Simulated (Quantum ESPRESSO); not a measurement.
# MnPd (P4/mmm) in Quantum ESPRESSO: band structure with r2SCAN

Aim: the band structure of MnPd with r2SCAN.

All numbers are computed with Quantum ESPRESSO 7.5; they aren't measurements. Logs are shortened: lines on timing, memory, paths and dates and some standing lists are left out, and cuts for length are marked.

## 1. The crystal as given

The structure is tetragonal, space group P4/mmm (No. 123). Conventional cell: a = 2.877 Å, b = 2.877 Å, c = 3.585 Å, α = 90.00°, β = 90.00°, γ = 90.00°. Around Pd (site symmetry 4/mmm) lie 8 Mn at 2.71 Å and 4 Pd at 2.88 Å. Around Mn (site symmetry 4/mmm) lie 8 Pd at 2.71 Å and 4 Mn at 2.88 Å.

## 2. Band structure, r2SCAN, collinear spin, ferromagnetic start

Input file pw.in:

```
&CONTROL
  calculation = 'scf'
  prefix = 'pwscf'
  outdir = './tmp'
  pseudo_dir = './pseudo'
  tprnfor = .true.
  disk_io = 'low'
/
&SYSTEM
  ibrav = 0
  celldm(1) = 8
  nat = 2
  ntyp = 2
  ecutwfc = 70
  nbnd = 27
  input_dft = 'r2scan'
  occupations = 'smearing'
  smearing = 'fd'
  degauss = 0.00367493
  nspin = 2
  starting_magnetization(1) = 0
  starting_magnetization(2) = 0.2667
  nosym = .true.
/
&ELECTRONS
  conv_thr = 1d-08
  electron_maxstep = 120
  mixing_beta = 0.3
/
ATOMIC_SPECIES
Pd   106.4200 Pd_ONCV_PBE-1.2.upf
Mn    54.9380 Mn_ONCV_PBE-1.2.upf
CELL_PARAMETERS alat
  0.6795927575685   0.0000000000000   0.0000000000000
  0.0000000000000   0.6795927575685   0.0000000000000
  0.0000000000000   0.0000000000000   0.8468335195979
ATOMIC_POSITIONS crystal
Pd     0.5000000000    0.5000000000    0.5000000000
Mn     0.0000000000    0.0000000000    0.0000000000
K_POINTS automatic
7 7 6 0 0 0
```

Input file bands.in:

```
&CONTROL
  calculation = 'bands'
  prefix = 'pwscf'
  outdir = './tmp'
  pseudo_dir = './pseudo'
  disk_io = 'low'
  verbosity = 'high'
/
&SYSTEM
  ibrav = 0
  celldm(1) = 8
  nat = 2
  ntyp = 2
  ecutwfc = 70
  nbnd = 27
  input_dft = 'r2scan'
  occupations = 'smearing'
  smearing = 'fd'
  degauss = 0.00367493
  nspin = 2
  starting_magnetization(1) = 0
  starting_magnetization(2) = 0.2667
  nosym = .true.
/
&ELECTRONS
  conv_thr = 1d-08
  electron_maxstep = 120
  mixing_beta = 0.3
  diago_full_acc = .true.
  startingwfc = 'random'
/
ATOMIC_SPECIES
Pd   106.4200 Pd_ONCV_PBE-1.2.upf
Mn    54.9380 Mn_ONCV_PBE-1.2.upf
CELL_PARAMETERS alat
  0.6795927575685   0.0000000000000   0.0000000000000
  0.0000000000000   0.6795927575685   0.0000000000000
  0.0000000000000   0.0000000000000   0.8468335195979
ATOMIC_POSITIONS crystal
Pd     0.5000000000    0.5000000000    0.5000000000
Mn     0.0000000000    0.0000000000    0.0000000000
K_POINTS crystal
60
 0.0000000000  0.0000000000  0.0000000000 1
 0.0000000000  0.1000000000  0.0000000000 1
 0.0000000000  0.2000000000  0.0000000000 1
 0.0000000000  0.3000000000  0.0000000000 1
 0.0000000000  0.4000000000  0.0000000000 1
 0.0000000000  0.5000000000  0.0000000000 1
 0.0833333333  0.5000000000  0.0000000000 1
 0.1666666667  0.5000000000  0.0000000000 1
 0.2500000000  0.5000000000  0.0000000000 1
 0.3333333333  0.5000000000  0.0000000000 1
 0.4166666667  0.5000000000  0.0000000000 1
 0.5000000000  0.5000000000  0.0000000000 1
 0.4444444444  0.4444444444  0.0000000000 1
 0.3888888889  0.3888888889  0.0000000000 1
 0.3333333333  0.3333333333  0.0000000000 1
 0.2777777778  0.2777777778  0.0000000000 1
 0.2222222222  0.2222222222  0.0000000000 1
 0.1666666667  0.1666666667  0.0000000000 1
 0.1111111111  0.1111111111  0.0000000000 1
 0.0555555556  0.0555555556  0.0000000000 1
 0.0000000000  0.0000000000  0.0000000000 1
 0.0000000000  0.0000000000  0.1000000000 1
 0.0000000000  0.0000000000  0.2000000000 1
 0.0000000000  0.0000000000  0.3000000000 1
 0.0000000000  0.0000000000  0.4000000000 1
 0.0000000000  0.0000000000  0.5000000000 1
 0.0000000000  0.0833333333  0.5000000000 1
 0.0000000000  0.1666666667  0.5000000000 1
 0.0000000000  0.2500000000  0.5000000000 1
 0.0000000000  0.3333333333  0.5000000000 1
 0.0000000000  0.4166666667  0.5000000000 1
 0.0000000000  0.5000000000  0.5000000000 1
 0.0833333333  0.5000000000  0.5000000000 1
 0.1666666667  0.5000000000  0.5000000000 1
 0.2500000000  0.5000000000  0.5000000000 1
 0.3333333333  0.5000000000  0.5000000000 1
 0.4166666667  0.5000000000  0.5000000000 1
 0.5000000000  0.5000000000  0.5000000000 1
 0.4500000000  0.4500000000  0.5000000000 1
 0.4000000000  0.4000000000  0.5000000000 1
 0.3500000000  0.3500000000  0.5000000000 1
 0.3000000000  0.3000000000  0.5000000000 1
 0.2500000000  0.2500000000  0.5000000000 1
 0.2000000000  0.2000000000  0.5000000000 1
 0.1500000000  0.1500000000  0.5000000000 1
 0.1000000000  0.1000000000  0.5000000000 1
 0.0500000000  0.0500000000  0.5000000000 1
 0.0000000000  0.0000000000  0.5000000000 1
 0.0000000000  0.5000000000  0.0000000000 1
 0.0000000000  0.5000000000  0.1000000000 1
 0.0000000000  0.5000000000  0.2000000000 1
 0.0000000000  0.5000000000  0.3000000000 1
 0.0000000000  0.5000000000  0.4000000000 1
 0.0000000000  0.5000000000  0.5000000000 1
 0.5000000000  0.5000000000  0.0000000000 1
 0.5000000000  0.5000000000  0.1000000000 1
 0.5000000000  0.5000000000  0.2000000000 1
 0.5000000000  0.5000000000  0.3000000000 1
 0.5000000000  0.5000000000  0.4000000000 1
 0.5000000000  0.5000000000  0.5000000000 1
```

Potentials or basis: SG15 PBE 1.2.

Command:

```bash
> OMP_NUM_THREADS=1 pw.x -in pw.in > pw.out
> OMP_NUM_THREADS=1 pw.x -in bands.in > bands.out
```

pw.out:

```text
This program is part of the open-source Quantum ESPRESSO suite
     for quantum simulation of materials; please cite
         "P. Giannozzi et al., J. Phys.:Condens. Matter 21 395502 (2009);
         "P. Giannozzi et al., J. Phys.:Condens. Matter 29 465901 (2017);
         "P. Giannozzi et al., J. Chem. Phys. 152 154105 (2020);
     in publications or presentations arising from this work. More details at

     IMPORTANT: XC functional enforced from input :
     Exchange-correlation= R2SCAN
                           (   0   0   0   0   0 497 498)
     Any further DFT definition will be discarded
     Please, verify this is what you really want

     G-vector sticks info
     --------------------
     sticks:   dense  smooth     PW     G-vecs:    dense   smooth      PW
     Sum         665     665    193                15821    15821    2611

     Using Slab Decomposition

     bravais-lattice index     =            0
     lattice parameter (alat)  =       8.0000  a.u.
     unit-cell volume          =     200.2468 (a.u.)^3
     number of atoms/cell      =            2
     number of atomic types    =            2
     number of electrons       =        33.00
     number of Kohn-Sham states=           27
     kinetic-energy cutoff     =      70.0000  Ry
     charge density cutoff     =     280.0000  Ry
     scf convergence threshold =      1.0E-08
     mixing beta               =       0.3000
     number of iterations used =            8  plain     mixing
     Exchange-correlation= R2SCAN
                           (   0   0   0   0   0 497 498)

     celldm(1)=   8.000000  celldm(2)=   0.000000  celldm(3)=   0.000000
     celldm(4)=   0.000000  celldm(5)=   0.000000  celldm(6)=   0.000000

     crystal axes: (cart. coord. in units of alat)
               a(1) = (   0.679593   0.000000   0.000000 )
               a(2) = (   0.000000   0.679593   0.000000 )
               a(3) = (   0.000000   0.000000   0.846834 )

     reciprocal axes: (cart. coord. in units 2 pi/alat)
               b(1) = (  1.471469  0.000000  0.000000 )
               b(2) = (  0.000000  1.471469  0.000000 )
               b(3) = (  0.000000  0.000000  1.180870 )

     PseudoPot. # 1 for Pd read from file:
     Pd_ONCV_PBE-1.2.upf
     Pseudo is Norm-conserving, Zval = 18.0
     Generated using ONCVPSP code by D. R. Hamann
     Using radial grid of  602 points,  6 beta functions with:
                l(1) =   0
                l(2) =   0
                l(3) =   1
                l(4) =   1
                l(5) =   2
                l(6) =   2

     PseudoPot. # 2 for Mn read from file:
     Mn_ONCV_PBE-1.2.upf
     Pseudo is Norm-conserving, Zval = 15.0
     Generated using ONCVPSP code by D. R. Hamann
     Using radial grid of  602 points,  6 beta functions with:
                l(1) =   0
                l(2) =   0
                l(3) =   1
                l(4) =   1
                l(5) =   2
                l(6) =   2

     atomic species   valence    mass     pseudopotential
     Pd               18.00   106.42000     Pd( 1.00)
     Mn               15.00    54.93800     Mn( 1.00)

     Starting magnetic structure
     atomic species   magnetization
     Pd              0.000
     Mn              0.267

     No symmetry found

   Cartesian axes

     site n.     atom                  positions (alat units)
         1        Pd     tau(   1) = (   0.3397964   0.3397964   0.4234168  )
         2        Mn     tau(   2) = (   0.0000000   0.0000000   0.0000000  )

     number of k points=   148  Fermi-Dirac smearing, width (Ry)=  0.0037

     Number of k-points >= 100: set verbosity='high' to print them.

     Dense  grid:    15821 G-vectors     FFT dimensions: (  30,  30,  40)

     WARNING: libxc functional with ID  497 depends
      on external parameters: check the user_guide of
      QE if you need to modify them or to check their
      default values.

     WARNING: libxc functional with ID  498 depends
      on external parameters: check the user_guide of
      QE if you need to modify them or to check their
      default values.
     Generating pointlists ...
     new r_m :   0.2642 (alat units)  2.1136 (a.u.) for type    1
     new r_m :   0.2642 (alat units)  2.1136 (a.u.) for type    2

     Initial potential from superposition of free atoms

     starting charge      32.9006, renormalised to      33.0000
     Starting wfcs are random

     Self-consistent Calculation

     iteration #  1     ecut=    70.00 Ry     beta= 0.30
     Davidson diagonalization with overlap
     ethr =  1.00E-02,  avg # of iterations =  9.4

     total energy              =    -452.45925646 Ry
     estimated scf accuracy    <      14.25536395 Ry

     total magnetization       =     4.49 Bohr mag/cell
     absolute magnetization    =     4.50 Bohr mag/cell

     iteration #  2     ecut=    70.00 Ry     beta= 0.30
     Davidson diagonalization with overlap
     ethr =  1.00E-02,  avg # of iterations =  1.0

     total energy              =    -452.49011447 Ry
     estimated scf accuracy    <       6.71404266 Ry

     total magnetization       =     4.46 Bohr mag/cell
     absolute magnetization    =     4.50 Bohr mag/cell

     iteration #  3     ecut=    70.00 Ry     beta= 0.30
     Davidson diagonalization with overlap
     ethr =  1.00E-02,  avg # of iterations =  1.0

     total energy              =    -452.53933138 Ry
     estimated scf accuracy    <       1.62786578 Ry

     total magnetization       =     4.50 Bohr mag/cell
     absolute magnetization    =     4.56 Bohr mag/cell

     iteration #  4     ecut=    70.00 Ry     beta= 0.30
     Davidson diagonalization with overlap
     ethr =  4.93E-03,  avg # of iterations =  1.0

     total energy              =    -452.58228695 Ry
     estimated scf accuracy    <       0.02456422 Ry

     total magnetization       =     4.57 Bohr mag/cell
     absolute magnetization    =     4.70 Bohr mag/cell

     iteration #  5     ecut=    70.00 Ry     beta= 0.30
     Davidson diagonalization with overlap
     ethr =  7.44E-05,  avg # of iterations =  1.6

     total energy              =    -452.58485849 Ry
     estimated scf accuracy    <       0.00700787 Ry

     total magnetization       =     4.57 Bohr mag/cell
     absolute magnetization    =     4.72 Bohr mag/cell

     iteration #  6     ecut=    70.00 Ry     beta= 0.30
     Davidson diagonalization with overlap
     ethr =  2.12E-05,  avg # of iterations =  1.6

     total energy              =    -452.58524898 Ry
     estimated scf accuracy    <       0.00183910 Ry

     total magnetization       =     4.58 Bohr mag/cell
     absolute magnetization    =     4.75 Bohr mag/cell

     iteration #  7     ecut=    70.00 Ry     beta= 0.30
     Davidson diagonalization with overlap
     ethr =  5.57E-06,  avg # of iterations =  2.5

     total energy              =    -452.58537228 Ry
     estimated scf accuracy    <       0.00005360 Ry

     total magnetization       =     4.58 Bohr mag/cell
     absolute magnetization    =     4.77 Bohr mag/cell

     iteration #  8     ecut=    70.00 Ry     beta= 0.30
     Davidson diagonalization with overlap
     ethr =  1.62E-07,  avg # of iterations =  2.1

     total energy              =    -452.58538238 Ry
     estimated scf accuracy    <       0.00002486 Ry

     total magnetization       =     4.58 Bohr mag/cell
     absolute magnetization    =     4.77 Bohr mag/cell

     iteration #  9     ecut=    70.00 Ry     beta= 0.30
     Davidson diagonalization with overlap
     ethr =  7.53E-08,  avg # of iterations =  2.1

     total energy              =    -452.58538953 Ry
     estimated scf accuracy    <       0.00001305 Ry

     total magnetization       =     4.57 Bohr mag/cell
     absolute magnetization    =     4.78 Bohr mag/cell

     iteration # 10     ecut=    70.00 Ry     beta= 0.30
     Davidson diagonalization with overlap
     ethr =  3.96E-08,  avg # of iterations =  1.2

     total energy              =    -452.58539021 Ry
     estimated scf accuracy    <       0.00000361 Ry

     total magnetization       =     4.57 Bohr mag/cell
     absolute magnetization    =     4.78 Bohr mag/cell

     iteration # 11     ecut=    70.00 Ry     beta= 0.30
     Davidson diagonalization with overlap
     ethr =  1.09E-08,  avg # of iterations =  1.0

     total energy              =    -452.58539041 Ry
     estimated scf accuracy    <       0.00000081 Ry

     total magnetization       =     4.57 Bohr mag/cell
     absolute magnetization    =     4.78 Bohr mag/cell

     iteration # 12     ecut=    70.00 Ry     beta= 0.30
     Davidson diagonalization with overlap
     ethr =  2.44E-09,  avg # of iterations =  1.0

     Magnetic moment per site  (integrated on atomic sphere of radius R)
     atom   1 (R=0.264)  charge= 16.4466  magn=  0.3161
     atom   2 (R=0.264)  charge= 13.5038  magn=  4.2192

     End of self-consistent calculation

     Number of k-points >= 100: set verbosity='high' to print the bands.

     the Fermi energy is    17.9605 ev

!    total energy              =    -452.58539046 Ry
     estimated scf accuracy    <          9.8E-09 Ry
     smearing contrib. (-TS)   =      -0.00043642 Ry
     internal energy E=F+TS    =    -452.58495403 Ry

     The total energy is F=E-TS. E is the sum of the following terms:
     one-electron contribution =    -164.56657175 Ry
     hartree contribution      =      99.20863265 Ry
     xc contribution           =     -47.08349690 Ry
     ewald contribution        =    -340.14351803 Ry

     total magnetization       =     4.57 Bohr mag/cell
     absolute magnetization    =     4.78 Bohr mag/cell

     convergence has been achieved in  12 iterations

     Forces acting on atoms (cartesian axes, Ry/au):

     atom    1 type  1   force =    -0.00000044    0.00000022   -0.00000012
     atom    2 type  2   force =     0.00000044   -0.00000022    0.00000012

     Total force =     0.000001     Total SCF correction =     0.000007
     SCF correction compared to forces is large: reduce conv_thr to get better values

=------------------------------------------------------------------------------=
   JOB DONE.
=------------------------------------------------------------------------------=
```

Run time: 13 min. Hardware: 1 thread of Arm Neoverse V2, shared host; peak memory 0.3 GiB.

What came out:

```yaml
Free_energy: -6157.7379 eV
Band_gap_on_the_k_mesh: none (metal or under the smearing width)
Net_moment: 4.57 μB per cell
Absolute_moment: 4.78 μB per cell
Site_moments: Pd +0.32; Mn +4.22 μB
Valence_electrons_inside_the_program's_atomic_spheres: Pd 16.45; Mn 13.50
```

Levels at the corners of the path, in eV from the Fermi level:
Spin up:
```
point  band 15  band 16  band 17  band 18  band 19  band 20  band 21  band 22  band 23  band 24
    Γ    -3.16    -2.33    -1.41    -1.29    -1.29     3.87    10.69    10.69    10.92    16.60
    X    -3.44    -3.01    -2.87    -2.31    -0.68     0.64    11.51    11.90    12.55    13.67
    M    -1.59    -1.17    -1.17    -1.07     1.11     1.11     7.28     8.10    12.65    13.21
    Γ    -3.16    -2.33    -1.41    -1.29    -1.29     3.87    10.69    10.69    10.92    16.60
    Z    -2.83    -2.74    -2.74    -2.69    -2.13    -1.80    15.27    15.96    15.96    15.98
    R    -2.35    -1.50    -1.40    -1.31    -0.63    -0.05     5.23     5.66    16.45    16.71
    A    -2.94    -2.42    -2.13    -1.07     7.07     7.07     7.28     7.28     7.78     7.85
    Z    -2.83    -2.74    -2.74    -2.69    -2.13    -1.80    15.27    15.96    15.96    15.98
    X    -3.44    -3.01    -2.87    -2.31    -0.68     0.64    11.51    11.90    12.55    13.67
    R    -2.35    -1.50    -1.40    -1.31    -0.63    -0.05     5.23     5.66    16.45    16.71
    M    -1.59    -1.17    -1.17    -1.07     1.11     1.11     7.28     8.10    12.65    13.21
    A    -2.94    -2.42    -2.13    -1.07     7.07     7.07     7.28     7.28     7.78     7.85
```
Spin down:
```csv
point,band 11,band 12,band 13,band 14,band 15,band 16,band 17,band 18
Γ,-4.72,-2.45,-2.45,-1.61,1.52,2.40,3.68,3.68
X,-3.85,-3.05,-2.63,-2.00,0.96,1.16,1.21,2.43
M,-4.18,-4.18,-0.38,1.42,1.42,1.51,3.53,3.53
Γ,-4.72,-2.45,-2.45,-1.61,1.52,2.40,3.68,3.68
Z,-4.33,-2.43,-2.43,-1.76,-1.51,0.74,2.65,2.65
R,-2.90,-2.62,-2.04,-0.43,0.01,0.87,1.86,3.38
A,-4.33,-1.62,-0.85,-0.37,0.02,0.02,3.49,4.37
Z,-4.33,-2.43,-2.43,-1.76,-1.51,0.74,2.65,2.65
X,-3.85,-3.05,-2.63,-2.00,0.96,1.16,1.21,2.43
R,-2.90,-2.62,-2.04,-0.43,0.01,0.87,1.86,3.38
M,-4.18,-4.18,-0.38,1.42,1.42,1.51,3.53,3.53
A,-4.33,-1.62,-0.85,-0.37,0.02,0.02,3.49,4.37
```

Caveat: the k mesh is coarse.
